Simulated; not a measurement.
ThSi2:

```xyz
3
Lattice="3.9850 0.0000 0.0000 -1.9925 3.4511 0.0000 0.0000 0.0000 4.2200" Properties=species:S:1:pos:R:3 pbc="T T T"
Th    0.0000    0.0000    0.0000
Si    1.9925    1.1504    2.1100
Si    0.0000    2.3007    2.1100
```

| Item | Value |
| --- | --- |
| Program | unnamed code |
| Task | relaxation of cell and atoms |
| Functional | BLYP |
| Potentials or basis | all-electron LAPW, scalar-relativistic |
| Basis error allowed | 0.002 eV/atom |
| k mesh | 8 × 8 × 6 |
| Occupations | fermi-dirac, width 0.05 eV |
| Spin | no spin polarisation |

At the start: volume 19.35 Å³/atom.

Question: How do energy, volume and symmetry change on relaxing?

Answer: Over 6 steps the energy falls by 94.4 meV/atom and the volume is 21.67 Å³/atom (+12.0 %); space group P6/mmm (No. 191, to 0.05 Å).

Step by step:
| step | energy change (eV) | largest force (eV/Å) | volume (Å³) |
| --- | --- | --- | --- |
| 1 | 0.0000 | 0.0000 | 58.04 |
| 2 | -0.2197 | 0.0000 | 64.77 |
| 3 | -0.2818 | 0.0000 | 64.74 |
| 4 | -0.2832 | 0.0000 | 64.90 |
| 5 | -0.2832 | 0.0000 | 65.00 |
| 6 | -0.2833 | 0.0000 | 65.00 |

Final structure:
```yaml
crystal:
  lattice:
    - [4.20695, 0.00000, 0.00000]
    - [-2.10348, 3.64333, 0.00000]
    - [0.00000, 0.00000, 4.24087]
  atoms:
    - { symbol: Th, position: [0.00000, 0.00000, 0.00000] }
    - { symbol: Si, position: [0.66667, 0.33333, 0.50000] }
    - { symbol: Si, position: [0.33333, 0.66667, 0.50000] }
```

Run time: the BLYP cell relaxation behind this (3 atoms in its input) needed 19 s on 4 threads of AMD EPYC 7R43 (Zen 3), with a peak memory of 0.39 GiB. Launch command: `dft run input.yaml --threads 4 --pin off --max-ram 12288MiB --backend cpu --events-out ev --progress --plain --runs-dir out`. The host was shared, so the time is rough. The program was a development build.
